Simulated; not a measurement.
Input and steps of a relaxation of cell and atoms on PtS2 (P-3m1) from a database of computed structures (a PAW code, r2SCAN+rVV10). The starting cell comes from a relaxation with PBEsol.

```yaml
crystal:
  lattice:
    - [3.5714251506, 0.0, 0.0]
    - [-1.7857125753, 3.0929449081, 0.0]
    - [0.0, 0.0, 4.7787256636]
  atoms:
    - { symbol: Pt, position: [0.0, 0.0, 0.0] }
    - { symbol: S, position: [0.6666666667, 0.3333333333, 0.7496042618] }
    - { symbol: S, position: [0.3333333333, 0.6666666667, 0.2503957382] }
kpoints:
  mp_grid: { grid: [12, 12, 6] }
hamiltonian:
  xc: r2scan
  dispersion: rvv10
scf:
  occupations: { method: fermi_dirac, width: 0.03 }
relax:
  f_tol: 0.01
  cell: {}
  max_steps: 120
```

The trajectory has 5 recorded frames, each with fractional positions and then forces in eV/Å along x, y and z. The last, and any step after a large change of cell, is solved on a basis re-selected at its cell; pressure is positive in compression.

Step 1: energy 0.0 meV/atom from step 1, largest force component 0.133 eV/Å, pressure +1.84 GPa; a = 3.571 Å, b = 3.571 Å, c = 4.779 Å, α = 90.00°, β = 90.00°, γ = 120.00°
```
Pt 0.0000 0.0000 0.0000     0.000   0.000   0.000
S  0.6667 0.3333 0.7496     0.000   0.000  -0.133
S  0.3333 0.6667 0.2504     0.000   0.000   0.133
```

Step 2: energy -4.5 meV/atom from step 1, largest force component 0.011 eV/Å, pressure -0.18 GPa; a = 3.574 Å, b = 3.574 Å, c = 4.923 Å, α = 90.00°, β = 90.00°, γ = 120.00°
```
Pt 0.0000 0.0000 0.0000     0.000   0.000   0.000
S  0.6667 0.3333 0.7541     0.000   0.000   0.011
S  0.3333 0.6667 0.2459     0.000   0.000  -0.011
```

Step 3: energy -5.1 meV/atom from step 1, largest force component 0.174 eV/Å, pressure -0.11 GPa; a = 3.545 Å, b = 3.545 Å, c = 5.055 Å, α = 90.00°, β = 90.00°, γ = 120.00°
```
Pt 0.0000 0.0000 0.0000     0.000   0.000   0.000
S  0.6667 0.3333 0.7548     0.000   0.000   0.174
S  0.3333 0.6667 0.2452     0.000   0.000  -0.174
```

Step 4: energy -6.4 meV/atom from step 1, largest force component 0.000 eV/Å, pressure -0.01 GPa; a = 3.554 Å, b = 3.554 Å, c = 5.114 Å, α = 90.00°, β = 90.00°, γ = 120.00°
```
Pt 0.0000 0.0000 0.0000     0.000   0.000   0.000
S  0.6667 0.3333 0.7605     0.000   0.000   0.000
S  0.3333 0.6667 0.2395     0.000   0.000   0.000
```

Step 5: energy -6.6 meV/atom from step 1, largest force component 0.000 eV/Å, pressure 0.00 GPa; a = 3.554 Å, b = 3.554 Å, c = 5.114 Å, α = 90.00°, β = 90.00°, γ = 120.00°
```
Pt 0.0000 0.0000 0.0000     0.000   0.000   0.000
S  0.6667 0.3333 0.7605     0.000   0.000   0.000
S  0.3333 0.6667 0.2395     0.000   0.000   0.000
```

In 4 steps the volume changed by +6.0 %; between the first SCF and the last, each on a basis chosen for its cell, the energy fell by 6.6 meV an atom. Final cell: space group P-3m1 (No. 164), trigonal; conventional cell a = 3.554 Å, c = 5.114 Å, 18.64 Å³ an atom. Around Pt lie 6 S at 2.39 Å; around S lie 3 Pt at 2.39 Å.

Run as `dft run input.yaml --threads 2 --pin off --max-ram 2211MiB --backend cpu --events-out ev --progress --plain --runs-dir out`. It took 76 s on 2 threads of Intel(R) Xeon(R) Processor @ 2.50GHz (Skylake/Cascade Lake) (shared host); peak host memory 0.65 GiB.

No spin polarisation and no zero-point or thermal motion.
